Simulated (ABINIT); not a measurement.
# Ag (Fm-3m) in ABINIT: a series of runs, part 2 of 2

ABINIT 10.8.3 (patched build).

### Step 3. Equation of state, revPBE

run.abi reads:

```
ndtset 7
getwfk -1
scalecart1 3*0.9795861087
scalecart2 3*0.9864848297
scalecart3 3*0.9932883884
scalecart4 3*1.0000000000
scalecart5 3*1.0066227096
scalecart6 3*1.0131594038
scalecart7 3*1.0196128224

pp_dirpath "./"
pseudos "Ag.upf"

acell 3*1.0
rprim
     0.0000000000     3.8602380411     3.8602380411
     3.8602380411     0.0000000000     3.8602380411
     3.8602380411     3.8602380411     0.0000000000
ntypat 1
znucl 47
natom 1
typat 1
xred
     0.0000000000     0.0000000000     0.0000000000

ecut 41.0

kptopt 1
ngkpt 11 11 11
nshiftk 1
shiftk 0.0 0.0 0.0

ixc 14

nband 14
occopt 3
tsmear 0.00183747

nstep 100
tolvrs 1.0e-10

iomode 3
prtwf 1
prtden 0
prteig 0
prtebands 0
enunit 2
```

Potentials or basis: PseudoDojo NC SR PBE v0.4.1 standard.

Run with:

```bash
$ abinit run.abi > log 2>&1
```

run.abo:

```text
.Version 10.8.3 of ABINIT
 DATASET    1 : space group Fm -3 m (#225); Bravais cF (face-center cubic)
================================================================================
 Values of the parameters that define the memory need for DATASET  1.
     intxc =       0    ionmov =       0      iscf =       7    lmnmax =       6
     lnmax =       6     mgfft =      32  mpssoang =       3    mqgrid =    3001
     natom =       1  nloc_mem =       1    nspden =       1   nspinor =       1
    nsppol =       1      nsym =      48    n1xccc =    2501    ntypat =       1
    occopt =       3   xclevel =       2
       mpw =        1375          nfft =       32768          nkpt =          56
================================================================================
================================================================================
[... 61 lines left out ...]
 DATASET    7 : space group Fm -3 m (#225); Bravais cF (face-center cubic)
================================================================================
[... 1179 lines left out ...]
            fcart6    -0.0000000000E+00 -0.0000000000E+00 -0.0000000000E+00
            fcart7    -0.0000000000E+00 -0.0000000000E+00 -0.0000000000E+00
            rprim1     0.0000000000E+00  3.7814355613E+00  3.7814355613E+00
                       3.7814355613E+00  0.0000000000E+00  3.7814355613E+00
                       3.7814355613E+00  3.7814355613E+00  0.0000000000E+00
[... 17 lines left out ...]
                       3.9359482042E+00  3.9359482042E+00  0.0000000000E+00
           strten1    -5.4132749543E-04 -5.4132749543E-04 -5.4132749543E-04
                       0.0000000000E+00  0.0000000000E+00  0.0000000000E+00
           strten2    -4.2834366875E-04 -4.2834366875E-04 -4.2834366875E-04
                       0.0000000000E+00  0.0000000000E+00  0.0000000000E+00
           strten3    -3.2920338389E-04 -3.2920338389E-04 -3.2920338389E-04
                       0.0000000000E+00  0.0000000000E+00  0.0000000000E+00
           strten4    -2.4229427850E-04 -2.4229427850E-04 -2.4229427850E-04
                       0.0000000000E+00  0.0000000000E+00  0.0000000000E+00
           strten5    -1.6634594137E-04 -1.6634594137E-04 -1.6634594137E-04
                       0.0000000000E+00  0.0000000000E+00  0.0000000000E+00
           strten6    -9.9904022042E-05 -9.9904022042E-05 -9.9904022042E-05
                       0.0000000000E+00  0.0000000000E+00  0.0000000000E+00
           strten7    -4.1943635516E-05 -4.1943635516E-05 -4.1943635516E-05
                       0.0000000000E+00  0.0000000000E+00  0.0000000000E+00
 Calculation completed.
```

What came out:

```yaml
Equilibrium_volume: "18.39 Å³/atom (rough: see the caveat)"
Bulk_modulus: 76 GPa (rough)
```

Energy against volume, from the lowest point:
```csv
volume (Å³/atom),energy (meV/atom)
16.025,99.67
16.366,68.95
16.707,44.87
17.048,26.62
17.389,13.47
17.730,4.80
18.071,0.00
```

Caveat: pressures at fixed basis lie under the slope of the energies; the minimum lies near or beyond the end of the volumes run; the potentials were made for another functional, which shifts forces and pressure.

### Step 4. Equation of state, SCAN

run.abi, as its differences from that of step 3:

```diff
@@ -11,3 +11,3 @@
 pp_dirpath "./"
-pseudos "Ag.upf"
+pseudos "Ag.GGA_PBE-JTH.xml"
 
@@ -25,3 +25,4 @@
 
-ecut 41.0
+ecut 20.0
+pawecutdg 40.0
 
@@ -32,10 +33,12 @@
 
-ixc 14
+ixc -263267
+usekden 1
+pawxcdev 0
 
-nband 14
+nband 10
 occopt 3
-tsmear 0.00183747
+tsmear 0.05 eV
 
 nstep 100
-tolvrs 1.0e-10
+tolvrs 1.0e-7
 
@@ -46,2 +49 @@
 prtebands 0
-enunit 2
```

Potentials or basis: JTH PAW PBE v2.0.

Run with:

```bash
$ abinit run.abi > log 2>&1
```

It converged, with:

| Item | Value |
| --- | --- |
| Equilibrium volume | 16.99 Å³/atom |
| Bulk modulus | 112 GPa |
| Pressure derivative of the bulk modulus | 6.0 (rough: it moves with the points fitted) |

Energy against volume, from the lowest point:
```csv
volume (Å³/atom),energy (meV/atom)
16.025,22.32
16.366,8.73
16.707,2.31
17.048,0.00
17.389,2.94
17.730,10.45
18.071,20.66
```

Caveat: pressures at fixed basis lie under the slope of the energies; the PAW data sets were made with another functional, which shifts forces and pressure a little.

### Step 5. Equation of state, PBE

run.abi reads:

```
# Datasets: one volume each
ndtset 7
getwfk -1
scalecart1 3*0.9795861087
scalecart2 3*0.9864848297
scalecart3 3*0.9932883884
scalecart4 3*1.0000000000
scalecart5 3*1.0066227096
scalecart6 3*1.0131594038
scalecart7 3*1.0196128224

# Pseudopotentials
pp_dirpath "./"
pseudos "Ag.upf"

# Structure
acell 2.8888847545 2.8888847545 2.8888847545 Angstrom
rprim
     0.0000000000     0.7071067812     0.7071067812
     0.7071067812     0.0000000000     0.7071067812
     0.7071067812     0.7071067812     0.0000000000
ntypat 1
znucl 47
natom 1
typat 1
xred
     0.0000000000     0.0000000000     0.0000000000

# Plane-wave basis
ecut 41.0

# k points
kptopt 1
ngkpt 11 11 11
nshiftk 1
shiftk 0.0 0.0 0.0

# Exchange and correlation
ixc 11

# Bands and occupations
nband 14
occopt 3
tsmear 0.05 eV

# SCF cycle
nstep 100
tolvrs 1.0e-10

# Output
iomode 3
prtwf 1
prtden 0
prteig 0
prtebands 0
enunit 1
```

Potentials or basis: PseudoDojo NC SR PBE v0.4.1 standard.

Run with:

```bash
$ abinit run.abi > log 2>&1
```

Results (log left out):

```
Equilibrium volume                      : 17.79 Å³/atom
Bulk modulus                            : 90 GPa
Pressure derivative of the bulk modulus : 6.2
```

Energy against volume, from the lowest point:
```
volume (Å³/atom)  energy (meV/atom)
          16.025              63.31
          16.366              39.20
          16.707              21.58
          17.048               9.63
          17.389               2.64
          17.730               0.00
          18.071               1.10
```

Caveat: pressures at fixed basis lie under the slope of the energies.

### Step 6. Summary

```csv
task,level,potentials or basis,cutoff (eV),fine-grid cutoff,V0 of scaled cells (Å³/atom),B0 (GPa)
band structure,SCAN,SG15 NC PBE v1.2,844,-,-,-
equation of state,revPBE,PseudoDojo NC SR PBE v0.4.1 standard,1116,-,-,-
equation of state,SCAN,JTH PAW PBE v2.0,544,1088.46 eV,16.99,112
equation of state,PBE,PseudoDojo NC SR PBE v0.4.1 standard,1116,-,17.79,90
```

Alike in all rows: no spin polarisation; cell as given; k mesh 11 × 11 × 11; smearing fermi-dirac 0.05 eV.

Caveats: pressures at fixed basis lie under the slope of the energies (some runs); the potentials were made for another functional, which shifts forces and pressure (some runs); a meta-GGA on norm-conserving files made for a GGA shifts volumes by about 1 % (some runs); the minimum lies near or beyond the end of the volumes run (some runs); the PAW data sets were made with another functional, which shifts forces and pressure a little (some runs).

Total energies depend on the potentials used, so only differences within one code and one set of settings carry meaning.
